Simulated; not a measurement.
Crystal: CaMn2P2.

```
Mn Ca P
1.0
     3.79455    0.00000    0.00000
    -1.89728    3.28618    0.00000
     0.00000    0.00000    6.78174
Mn Ca P
2 1 2
Direct
  0.66667 0.33333 0.38335
  0.33333 0.66667 0.61665
  0.00000 0.00000 0.00000
  0.33333 0.66667 0.28199
  0.66667 0.33333 0.71801
```

The cell is a database's computed one.

Base run:

| Property | Result |
| --- | --- |
| Program | unnamed code |
| Functional | PBEsol |
| Potentials or basis | built-in PAW |
| Cutoff | 420 eV (not typed: the program's choice for these potentials) |
| k mesh | 8 × 8 × 4 |
| Occupations | fermi-dirac, width 0.05 eV |
| Spin | collinear spin, ferromagnetic start |
| Starting moments | [4.0, 4.0, 0.0, 0.0, 0.0] μB |

Its results: band gap on the k mesh none (metal or under the smearing width); pressure -5.2 GPa; net moment 3.74 μB per cell; site moments Mn +1.80; Ca -0.00; P -0.07 μB; largest force 0.317 eV/Å.

Q: The run is repeated on the same cell with these changes: functional from PBEsol to PBE; occupations from fermi-dirac, width 0.05 eV to gaussian, width 0.012 eV. What comes out?

A: Band gap on the k mesh none (metal or under the smearing width); pressure -0.5 GPa; net moment 3.89 μB per cell; site moments Mn +1.87; Ca -0.00; P -0.08 μB; largest force 0.052 eV/Å.

Caveats: only a ferromagnetic start was run, and an antiferromagnetic order may lie lower in energy; the PAW data sets come from PBE, with cores solved anew for the run's functional, which leaves a small shift of forces and pressure (some runs).

Wall times with 5 atoms in the input: PBE single point, 18 s; PBEsol band structure, 45 s. They ran on 2 threads of Intel Xeon at 2.5 GHz (Skylake/Cascade Lake). Launch command: `dft run input.yaml --threads 2 --pin off --max-ram 5632MiB --backend cpu --events-out ev --progress --plain --runs-dir out`. This isn't a like-for-like benchmark. The hosts were shared with other jobs. The program was a development build.
